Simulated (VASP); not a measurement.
CrN, 2 atoms in the cell. The typed cell holds 2 atoms: a = 2.867 Å, b = 2.867 Å, c = 2.867 Å, α = 63.32°, β = 63.32°, γ = 63.32°. The cell is a database's computed one. The cell isn't the ideal one: atoms moved at random, drawn with an rms of 0.05 Å.

```yaml
Program: VASP 6.6.1
Task: single point
Functional: PBE
Potentials_or_basis: VASP PAW PBE potentials, release 64 (Cr_pv, N)
Cutoff: 520 eV
k_mesh: 11 × 11 × 11
Occupations: fermi-dirac, width 0.05 eV
Spin: collinear spin, ferromagnetic start
Starting_moments: "[3.0, 0.0] μB"
Further_INCAR_settings: ALGO = Normal; EDIFF = 1e-07; NBANDS = 20
```

Potentials or basis: VASP PAW PBE potentials, release 64 (Cr_pv, N).

The run is started by

```console
$ cat potpaw_PBE.64/Cr_pv/POTCAR potpaw_PBE.64/N/POTCAR > POTCAR
$ mpirun -np 1 vasp_std > vasp.out
```

Hardware: 1 thread of Intel(R) Xeon(R) Platinum 8488C (Sapphire Rapids) (shared host).

Q: How long does it take, and how much memory?

A: Wall time 4.4 min on 1 thread of Intel(R) Xeon(R) Platinum 8488C (Sapphire Rapids) (shared host), peak memory 0.44 GiB. Counts: scf iterations 16, k points 666.
